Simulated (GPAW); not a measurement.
# InAs (P6_3mc) in GPAW: further runs

The runs below take InAs through band structure, equation of state, with PBE, optB88-vdW, vdW-DF.

All numbers are computed with GPAW 26.7.0; they aren't measurements. Logs are shortened: lines on timing, memory, paths and dates and some standing lists are left out, and cuts for length are marked. The log counts tension as positive stress, the text compression.

## Step 1: Starting point

Symmetry: P6_3mc, No. 186, hexagonal system. Conventional cell: a = 4.311 Å, b = 4.311 Å, c = 7.089 Å, α = 90.00°, β = 90.00°, γ = 120.00°. Around In (site symmetry 3m) lie 4 As at 2.64 to 2.65 Å. Around As (site symmetry 3m) lie 4 In at 2.64 to 2.65 Å.

Measurements of this composition are mostly on another form, of space group No. 216.

## Step 2: Band structure, PBE

Input file run.py:

```python
from ase.dft.bandgap import bandgap
from ase.io import read, write
from gpaw import GPAW

atoms = read('InAs.cif')

calc = GPAW(mode='fd',
            h=0.2,
            xc='PBE',
            kpts={'size': (5, 5, 3), 'gamma': True},
            occupations={'name': 'fermi-dirac', 'width': 0.05},
            nbands=31,
            convergence={'density': 1e-05, 'energy': 1e-05},
            maxiter=150,
            txt='gpaw.txt')
atoms.calc = calc
energy = atoms.get_potential_energy()
forces = atoms.get_forces()
calc.write('gs.gpw')
write('result.traj', atoms)
print(f'Energy: {energy:.6f} eV')
print('Forces (eV/A):')
print(forces.round(4))
print('Fermi level:', round(calc.get_fermi_level(), 4), 'eV')
print(f'Gap: {bandgap(calc)[0]:.4f} eV, direct: {bandgap(calc, direct=True)[0]:.4f} eV')

path = atoms.cell.bandpath('GMKGALHA,LM,KH', npoints=80, eps=1e-4)
bs_calc = calc.fixed_density(kpts=path, symmetry='off', nbands=52,
                             convergence={'bands': 'CBM+6.0', 'eigenstates': 1e-6}, txt='bands.txt')
bs = bs_calc.band_structure()
bs.write('bs.json')
print(f'Gap on the path: {bandgap(bs_calc)[0]:.4f} eV')
```

Input file InAs.cif:

```cif
data_InAs
_cell_length_a 4.31139970
_cell_length_b 4.31139970
_cell_length_c 7.08878558
_cell_angle_alpha 90.00000000
_cell_angle_beta 90.00000000
_cell_angle_gamma 120.00000000
_space_group_name_H-M_alt 'P1'
_space_group_name_Hall 'P 1'
_space_group_IT_number 1
loop_
_space_group_symop_operation_xyz
'x,y,z'
loop_
_atom_site_label
_atom_site_type_symbol
_atom_site_symmetry_multiplicity
_atom_site_Wyckoff_symbol
_atom_site_fract_x
_atom_site_fract_y
_atom_site_fract_z
_atom_site_occupancy
In1 In 1 a 0.3333333333 0.6666666667 0.0005881400 1
In2 In 1 a 0.6666666667 0.3333333333 0.5005881400 1
As1 As 1 a 0.3333333333 0.6666666667 0.3749118600 1
As2 As 1 a 0.6666666667 0.3333333333 0.8749118600 1
```

Potentials or basis: GPAW PAW data sets (gpaw-data 1.2.1), fd.

Started as:

```sh
$ OMP_NUM_THREADS=1 python run.py
```

gpaw.txt:

```text
__  _  _
 | _ |_)|_||  |
 |__||  | ||/\| - 26.7.0

Input parameters:
  mode=FD(),
  convergence={'density': 1e-05, 'energy': 1e-05},
  h=0.2,
  kpts=MonkhorstPack(size=(5, 5, 3), gamma=True),
  maxiter=150,
  nbands=31,
  occupations=Occupations(name='fermi-dirac', width=0.05),
  xc=XC(name='PBE')

Diagonalizing LCAO Hamiltonian
Converting LCAO to fd mode

            As

        As  In

        In

Atoms  # Å, Bohr magnetons
|   | symbol |         x |        y |        z |    initial magnetic moments |
|---|--------|-----------|----------|----------|-----------------------------|
| 0 |     In | -0.000000 | 2.489188 | 0.004169 | ( 0.0000,  0.0000,  0.0000) |
| 1 |     In |  2.155700 | 1.244594 | 3.548562 | ( 0.0000,  0.0000,  0.0000) |
| 2 |     As | -0.000000 | 2.489188 | 2.657670 | ( 0.0000,  0.0000,  0.0000) |
| 3 |     As |  2.155700 | 1.244594 | 6.202063 | ( 0.0000,  0.0000,  0.0000) |

Unit cell  # Å
| periodic |         x |        y |        z |  lengths |     angles |
|----------|-----------|----------|----------|----------|------------|
|      yes |  4.311400 | 0.000000 | 0.000000 | 4.311400 |  90.000000 |
|      yes | -2.155700 | 3.733782 | 0.000000 | 4.311400 |  90.000000 |
|      yes |  0.000000 | 0.000000 | 7.088786 | 7.088786 | 120.000000 |

Number of symmetries: 6
Symmetry operations  # r_c * U_cc + t_c -> r_c
|   | kind |            matrix            |
|---|------|------------------------------|
| 0 |  σ   |  1, 1, 0,  0,-1, 0,  0, 0, 1 |
| 1 |  E   |  1, 0, 0,  0, 1, 0,  0, 0, 1 |
| 2 |  C3  |  0, 1, 0, -1,-1, 0,  0, 0, 1 |
| 3 |  σ   |  0,-1, 0, -1, 0, 0,  0, 0, 1 |
| 4 |  σ   | -1, 0, 0,  1, 1, 0,  0, 0, 1 |
| 5 |  C3  | -1,-1, 0,  1, 0, 0,  0, 0, 1 |

BZ-sampling:
  Number of BZ points: 75
  Number of IBZ points: 12

  Monkhorst-Pack size: [5, 5, 3]
  Monkhorst-Pack shift: [0, 0, 0]

K-points  # in reciprocal-cell coordinates
|     |                                coordinates |     weight |
|-----|--------------------------------------------|------------|
|   0 | (  0.00000000,   0.00000000,   0.00000000) | 0.01333333 |
|   1 | (  0.00000000,   0.00000000,   0.33333333) | 0.02666667 |
|   2 | (  0.20000000,   0.00000000,  -0.33333333) | 0.08000000 |
|   3 | (  0.20000000,   0.00000000,   0.00000000) | 0.08000000 |
|   4 | (  0.20000000,   0.00000000,   0.33333333) | 0.08000000 |
|   5 | (  0.40000000,  -0.20000000,   0.00000000) | 0.08000000 |
|   6 | (  0.40000000,  -0.20000000,   0.33333333) | 0.16000000 |
|   7 | (  0.40000000,   0.00000000,  -0.33333333) | 0.08000000 |
|   8 | (  0.40000000,   0.00000000,   0.00000000) | 0.08000000 |
|   9 | (  0.40000000,   0.00000000,   0.33333333) | 0.08000000 |
| ... |                                            |            |
|  11 | (  0.40000000,   0.40000000,   0.33333333) | 0.16000000 |

Uniform wave function grid shape: (np.int64(20), np.int64(20), np.int64(36))
Spin-components: 1 (collinear spins)
Bands:           31
Projectors:      22
Spin-degeneracy: 2
Datatype:        complex128

Parallelization:
  kpt:    1
  domain: 1
  band:   1

Density:
  Valence electrons: 36.0
  Components: 1
  Grid points: [20 20 36]
  Charge: 0.0  # |e|

Potential:
  Grid points: [20 20 36]

species:
  In:
    name:    Indium
    Z:       49.0
    valence: 13
    core:    36
    charge:  0.0  # [|e|]
    compensation charges:
      type: gauss
      rc: 0.36  # [Å]
      lmax: 2
    cutoffs:
      filter: 2.09  # [Å]
      core: 2.48  # [Å]
    projectors
    | kind |    occ | energy [eV] | rcut [Å] |
    |------|--------|-------------|----------|
    |   5s |  2.000 |      -8.203 |    1.185 |
    |   5p |  1.000 |      -2.521 |    1.244 |
    |   4d | 10.000 |     -18.629 |    1.148 |
    |    s |        |      19.008 |    1.185 |
    |    p |        |      24.691 |    1.244 |
    |    d |        |       8.583 |    1.148 |

    Using partial waves for In as LCAO basis

  As:
    name:    Arsenic
    Z:       33.0
    valence: 5
    core:    28
    charge:  0.0  # [|e|]
    compensation charges:
      type: gauss
      rc: 0.33  # [Å]
      lmax: 2
    cutoffs:
      filter: 1.87  # [Å]
      core: 2.96  # [Å]
    projectors
    | kind |    occ | energy [eV] | rcut [Å] |
    |------|--------|-------------|----------|
    |   4s |  2.000 |     -14.487 |    1.058 |
    |   4p |  3.000 |      -5.196 |    1.058 |
    |    s |        |      12.725 |    1.058 |
    |    p |        |      22.016 |    1.058 |
    |    d |        |       0.000 |    1.058 |

    Using partial waves for As as LCAO basis

Reference energy: -442956.786521  # eV

eigensolver:
  PPCG
  Converge bands: occupied
  niter=2

density mixing:
  MSR1-Mixer
  Pratt-step length: 0.05
  Maximum mixing coefficient: 0.75
  Old densities: 10
  SVD Regularization: 0.005
  Good broyden scale: 1.0
  Trust region scale: 1.0
  Backstep threshold: 4.0
  History deletion threshold: 6.0
  Fourier metric: weight=20.0, sigma=0.015

occupation numbers:
  Fermi-Dirac:
    width: 0.0500  # eV

FastPoissonSolver using
    Stencil: 8*3+1=25 point O(h^6) finite-difference Laplacian
    FFT axes: [np.int64(0), np.int64(1), np.int64(2)]
    FST axes: []

xc functional:
  name: PBE with 2 nearest neighbor stencil
interpolation: tri-quintic # 5. degree polynomial

convergence criteria:
- Maximum integral of absolute [dens]ity change: 1e-05 electrons / valence electron
- Maximum [total energy] change in last 3 cyles: 1e-05 eV / valence electron
- Maximum integral of absolute [eigenst]ate change: 4e-08 eV^2 / valence electron
maximum number of iterations: 150

SCF iterations
|iter     | |      energy | eigst |  dens |
|---------|-|-------------|-------|-------|
|iter:   1| |  -16.337471 | +0.19 |       |
|iter:   2| |  -16.268876 | -1.19 | -1.17 |
|iter:   3| |  -15.929965 | -1.15 | -1.21 |
|iter:   4| |  -15.936047 | -2.21 | -1.86 |
|iter:   5| |  -15.938103 | -3.03 | -2.33 |
|iter:   6| |  -15.938313 | -3.79 | -2.98 |
|iter:   7| |  -15.938324c| -4.46 | -3.45 |
|iter:   8| |  -15.938328c| -5.11 | -3.90 |
|iter:   9| |  -15.938328c| -5.72 | -4.56 |
|iter:  10| |  -15.938329c| -6.32 | -4.87 |
|iter:  11| |  -15.938329c| -6.88 | -5.31c|
|iter:  12| |  -15.938329c| -7.45c| -5.69c|

Converged in 12 steps
Energy contributions relative to reference atoms: (reference = -442956.786521)

Energy contributions:
  Kinetic:          47.504882
  Coulomb:         -44.261412
  Zero:              0.366785
  External:          0.000000
  Xc:              -19.547388
  Entropy:          -0.002391
  Spinorbit:         0.000000
  ----------------------------
  Free energy:     -15.939524
  Extrapolated:    -15.938329

dipole moment: (-0.000004, 0.000002, -20.104085)  # |e|*Ang

Fermi level: 4.591
Eigenvalues  # (at kpt = [0.000, 0.000, 0.000])
| band index |      eig [eV] | occ [0-2] |
|------------|---------------|-----------|
|          0 |        -9.835 |     2.000 |
|        ... |               |           |
|         11 |        -5.755 |     2.000 |
|         12 |        -1.086 |     2.000 |
|         13 |         3.565 |     2.000 |
|         14 |         3.565 |     2.000 |
|         15 |         4.240 |     1.998 |
|         16 |         4.484 |     1.789 |
[... 8 lines left out ...]
|         25 |        11.751 |     0.000 |
|         26 |        12.122 |     0.000 |
|        ... |               |           |
|         30 |        13.979 |     0.000 |

No gap
No difference between direct/indirect transitions

Forces  # eV/Ang
|        x |        y |        z |
|----------|----------|----------|
|  0.00000 | -0.00000 |  0.01900 |  # In   0
| -0.00000 |  0.00000 |  0.01899 |  # In   1
|  0.00000 |  0.00000 | -0.02326 |  # As   2
| -0.00000 |  0.00000 | -0.02320 |  # As   3

# Writing to gs.gpw (mode='')
```

It took 8.5 min on 1 thread of Arm Neoverse V2, shared host; peak memory 1.4 GiB.

Results:

```
Free energy             : -15.9395 eV
Largest force           : 0.023 eV/Å
Band gap along the path : none (metal or under the smearing width)
```

Forces in eV/Å, atoms in the order of the input:
```
In   0.000  0.000  0.019
In   0.000  0.000  0.019
As   0.000  0.000 -0.023
As   0.000  0.000 -0.023
```

Levels at the corners of the path, in eV from the Fermi level:
```tsv
point	band 14	band 15	band 16	band 17	band 18	band 19	band 20	band 21	band 22	band 23
Γ	-1.03	-1.03	-0.35	-0.11	-0.01	-0.01	0.66	3.71	3.71	3.99
M	-5.01	-3.38	-2.27	-1.91	-1.01	1.61	2.01	3.60	4.59	5.27
K	-5.35	-3.72	-2.49	-2.49	-2.26	2.54	4.00	4.00	5.84	5.84
Γ	-1.03	-1.03	-0.35	-0.11	-0.01	-0.01	0.66	3.71	3.71	3.99
A	-3.73	-0.58	-0.58	-0.57	-0.57	1.19	1.19	4.35	4.35	4.35
L	-5.68	-1.83	-1.83	-1.73	-1.73	1.37	1.37	3.12	3.12	6.41
H	-5.67	-3.12	-3.12	-1.45	-1.45	2.08	2.08	4.56	4.56	5.44
A	-3.73	-0.58	-0.58	-0.57	-0.57	1.19	1.19	4.35	4.35	4.35
L	-5.68	-1.83	-1.83	-1.73	-1.73	1.37	1.37	3.12	3.12	6.41
M	-5.01	-3.38	-2.27	-1.91	-1.01	1.61	2.01	3.60	4.59	5.27
K	-5.35	-3.72	-2.49	-2.49	-2.26	2.54	4.00	4.00	5.84	5.84
H	-5.67	-3.12	-3.12	-1.45	-1.45	2.08	2.08	4.56	4.56	5.44
```

Caveat: the real-space grid adds noise to forces; spin-orbit coupling is left out, which moves the levels of the heavy elements; this crystal is a semiconductor, whose small gap the functional closes, so the metal is an error of the method.

## Step 3: Equation of state, optB88-vdW

Input file run.py:

```python
from ase.eos import EquationOfState
from ase.io import Trajectory, read
from ase.units import GPa
from gpaw import GPAW, PW

atoms = read('InAs.cif')

traj = Trajectory('eos.traj', 'w')
volumes, energies = [], []
for x in [0.94, 0.96, 0.98, 1.0, 1.02, 1.04, 1.06]:
    a = atoms.copy()
    a.set_cell(atoms.cell * x**(1 / 3), scale_atoms=True)
    calc = GPAW(mode=PW(600),
                xc={'name': 'optB88-vdW', 'backend': 'libvdwxc'},
                kpts={'size': (5, 5, 3), 'gamma': True},
                occupations={'name': 'fermi-dirac', 'width': 0.05},
                nbands=31,
                convergence={'density': 1e-05, 'energy': 1e-05},
                maxiter=150,
                legacy_gpaw=True,
                txt=f'eos-{x:.2f}.txt')
    a.calc = calc
    energies.append(a.get_potential_energy(force_consistent=True))
    volumes.append(a.get_volume())
    calc.write(f'eos-{x:.2f}.gpw')
    traj.write(a)
    print(f'{x:.2f} {volumes[-1]:10.4f} A^3 {energies[-1]:14.6f} eV', flush=True)

v0, e0, B = EquationOfState(volumes, energies, eos='birchmurnaghan').fit()
print(f'V0 = {v0:.4f} A^3, E0 = {e0:.6f} eV, B0 = {B / GPa:.2f} GPa')
```

InAs.cif is that of step 2.

Potentials or basis: GPAW PAW data sets (gpaw-data 1.2.1), pw.

Started as:

```sh
$ OMP_NUM_THREADS=1 python run.py
```

What it wrote:

```text
___ ___ ___ _ _ _
 |   |   |_  | | | |
 | | | | | . | | | |
 |__ |  _|___|_____|  26.7.0
 |___|_|

Input parameters:
  convergence: {density: 1e-05,
                energy: 1e-05}
  kpts: {gamma: True,
         size: (5, 5, 3)}
  maxiter: 150
  mode: {ecut: 600.0,
         name: pw}
  nbands: 31
  occupations: {name: fermi-dirac,
                width: 0.05}
  xc: {backend: libvdwxc,
       name: optB88-vdW}

System changes: positions, numbers, cell, pbc, initial_charges, initial_magmoms

Initialize ...

species:
  In:
    name:    Indium
    Z:       49.0
    valence: 13
    core:    36
    charge:  0.0  # [|e|]
    compensation charges:
      type: gauss
      rc: 0.36  # [Å]
      lmax: 2
    cutoffs:
      filter: 2.09  # [Å]
      core: 2.48  # [Å]
    projectors
    | kind |    occ | energy [eV] | rcut [Å] |
    |------|--------|-------------|----------|
    |   5s |  2.000 |      -8.203 |    1.185 |
    |   5p |  1.000 |      -2.521 |    1.244 |
    |   4d | 10.000 |     -18.629 |    1.148 |
    |    s |        |      19.008 |    1.185 |
    |    p |        |      24.691 |    1.244 |
    |    d |        |       8.583 |    1.148 |

    Using partial waves for In as LCAO basis

  As:
    name:    Arsenic
    Z:       33.0
    valence: 5
    core:    28
    charge:  0.0  # [|e|]
    compensation charges:
      type: gauss
      rc: 0.33  # [Å]
      lmax: 2
    cutoffs:
      filter: 1.87  # [Å]
      core: 2.96  # [Å]
    projectors
    | kind |    occ | energy [eV] | rcut [Å] |
    |------|--------|-------------|----------|
    |   4s |  2.000 |     -14.487 |    1.058 |
    |   4p |  3.000 |      -5.196 |    1.058 |
    |    s |        |      12.725 |    1.058 |
[... 74 lines left out ...]
  Mode: serial
  Semilocal: GGA_X_OPTB88_VDW+LDA_C_PW with 2 nearest neighbor stencil
  Corresponding non-local functional: vdW-DF
  Local blocksize: 48 x 48 x 80
  PAW datasets: PBE

Number of atoms: 4
Number of atomic orbitals: 26
Number of bands in calculation: 31
Number of valence electrons: 36
Bands to converge: occupied

... initialized

Initializing position-dependent things.

Density initialized from atomic densities
Creating initial wave functions:
  26 bands from LCAO basis set
  5 bands from random numbers

            As

            In
        As

        In

Atomic positions and initial magnetic moments

Positions:
   0 In    -0.000000    2.438374    0.004084    ( 0.0000,  0.0000,  0.0000)
   1 In     2.111694    1.219187    3.476122    ( 0.0000,  0.0000,  0.0000)
   2 As    -0.000000    2.438374    2.603416    ( 0.0000,  0.0000,  0.0000)
   3 As     2.111694    1.219187    6.075454    ( 0.0000,  0.0000,  0.0000)

Unit cell:
           periodic     x           y           z      points  spacing
  1. axis:    yes    4.223387    0.000000    0.000000    24     0.1524
  2. axis:    yes   -2.111694    3.657561    0.000000    24     0.1524
  3. axis:    yes    0.000000    0.000000    6.944076    40     0.1736

  Lengths:   4.223387   4.223387   6.944076
  Angles:   90.000000  90.000000 120.000000

Effective grid spacing dv^(1/3) = 0.1670

iter:   1  -129.099527
iter:   2  -128.999506   -1.95  -1.14
iter:   3  -128.593516   -1.67  -1.18
iter:   4  -128.589195   -3.09  -1.83
iter:   5  -128.590160   -3.62  -2.19
iter:   6  -128.589901   -4.49  -3.00
iter:   7  -128.589893c  -5.37  -3.39
iter:   8  -128.589894c  -6.04  -3.77
iter:   9  -128.589894c  -6.91  -4.56
iter:  10  -128.589894c  -7.56c -4.85
iter:  11  -128.589894c  -8.29c -5.23c

Converged after 11 iterations.

Dipole moment: (0.000002, -0.000001, 3.402194) |e|*Ang

Energy contributions relative to reference atoms: (reference = -442956.786521)

Kinetic:        +71.592963
Potential:      -64.534754
External:        +0.000000
XC:            -135.533548
Entropy (-ST):   -0.002656
Local:           -0.113228
SIC:             +0.000000
--------------------------
Free energy:   -128.591222
Extrapolated:  -128.589894

Non-local optB88 correlation energy: 3.165560
Semilocal GGA_X_OPTB88_VDW+LDA_C_PW energy: -268.242778
(Not including atomic contributions)
Showing only first 2 kpts
 Kpt  Band  Eigenvalues  Occupancy
  0    16      5.08552    1.57873
  0    17      5.12727    1.23840
  0    18      5.12727    1.23840
  0    19      5.87731    0.00000

  1    16      4.80138    1.99819
  1    17      4.80138    1.99819
  1    18      6.15649    0.00000
  1    19      6.58917    0.00000

Fermi level: 5.15158

No gap
No difference between direct/indirect transitions
Writing to eos-0.94.gpw (mode='')
```

stdout:

```text
0.94   107.2672 A^3    -128.591222 eV
0.96   109.5495 A^3    -128.671162 eV
0.98   111.8318 A^3    -128.729746 eV
1.00   114.1140 A^3    -128.769765 eV
1.02   116.3963 A^3    -128.792909 eV
1.04   118.6786 A^3    -128.800910 eV
1.06   120.9609 A^3    -128.795634 eV
V0 = 118.8725 A^3, E0 = -128.800996 eV, B0 = 48.53 GPa
```

Run time: 2.3 min. Hardware: 1 thread of Arm Neoverse V2, shared host; peak memory 0.28 GiB.

Results:

```yaml
Equilibrium_volume: 29.72 Å³/atom
Bulk_modulus_at_fixed_shape_and_positions: 49 GPa
Pressure_derivative_of_the_bulk_modulus: 4.9
```

Energy against volume, from the lowest point:
```tsv
volume (Å³/atom)	energy (meV/atom)
26.817	52.42
27.387	32.44
27.958	17.79
28.529	7.79
29.099	2.00
29.670	0.00
30.240	1.32
```

Caveat: the cell was scaled at fixed shape and fractional positions, which overstates the stiffness of a crystal with free parameters, most of all of layers and chains; the PAW data sets were made with another functional, which shifts forces and pressure a little.

## Step 4: Equation of state, vdW-DF

run.py: that of step 3 with these lines changed.

```diff
@@ -13,3 +13,3 @@
     calc = GPAW(mode=PW(600),
-                xc={'name': 'optB88-vdW', 'backend': 'libvdwxc'},
+                xc={'name': 'vdW-DF', 'backend': 'libvdwxc'},
                 kpts={'size': (5, 5, 3), 'gamma': True},
@@ -19,3 +19,2 @@
                 maxiter=150,
-                legacy_gpaw=True,
                 txt=f'eos-{x:.2f}.txt')
```

InAs.cif is that of step 3.

Started as:

```sh
$ OMP_NUM_THREADS=1 python run.py
```

It took 2.4 min on 1 thread of Arm Neoverse V2, shared host; peak memory 0.53 GiB.

The run converged. Its results:

```yaml
Equilibrium_volume: "31.38 Å³/atom (rough: see the caveat)"
Bulk_modulus_at_fixed_shape_and_positions: 42 GPa (rough)
```

Energy against volume, from the lowest point:
```csv
volume (Å³/atom),energy (meV/atom)
26.817,110.82
27.387,80.12
27.958,55.01
28.529,34.87
29.099,19.29
29.670,7.82
30.240,0.00
```

Caveat: the minimum lies near or beyond the end of the volumes run; the cell was scaled at fixed shape and fractional positions, which overstates the stiffness of a crystal with free parameters, most of all of layers and chains; the PAW data sets were made with another functional, which shifts forces and pressure a little.
